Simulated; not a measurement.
Input and command of a calculation (plane waves; scalar-relativistic PAW potentials unless the input names others):

```yaml
crystal:
  lattice:
    - [0.0, 2.425, 2.425]
    - [2.425, 0.0, 2.425]
    - [2.425, 2.425, 0.0]
  ATOMS:
    - { symbol: Be, position: [0.0, 0.0, 0.0] }
    - { symbol: S, position: [0.7574948454, 0.756414433, 0.7517134021] }
basis:
  ecutwfc: 420
kpoints:
  mp_grid: { grid: [8, 8, 8] }
hamiltonian:
  xc: pbe
scf:
  occupations: { method: gaussian, width: 0.02 }
  max_iter: 75
output:
  forces: true
  eigenvalues: true
  stress: true
```

```bash
dft run input.yaml --threads 1 --pin off --max-ram 1331MiB --backend cpu --events-out ev --progress --plain --runs-dir out
```

Will this input run?

The program refuses it, because of a misspelt key (the key crystal.atoms typed as ATOMS). With the key spelt rightly it is accepted.

Abridged log:
```
Error: YAML parse error: error: line 6 column 3: unknown field `ATOMS`, expected one of checkpoint, saddle_side, structure_sha256, lattice, periodic, space_group, setting, atoms, reduce_to_primitive, conventional_axes, supercell, defects, symmetry, host
 --> <input>:6:3
  |
4 |     - [2.425, 0.0, 2.425]
5 |     - [2.425, 2.425, 0.0]
6 |   ATOMS:
  |   ^ unknown field `ATOMS`, expected one of checkpoint, saddle_side, structure_sha256, lattice, periodic, space_group, setting, atoms, reduce_to_primitive, conventional_axes, supercell, defects, symmetry, host
7 |     - { symbol: Be, position: [0.0, 0.0, 0.0] }
8 |     - { symbol: S, position: [0.7574948454, 0.756414433, 0.75171340…
  |
```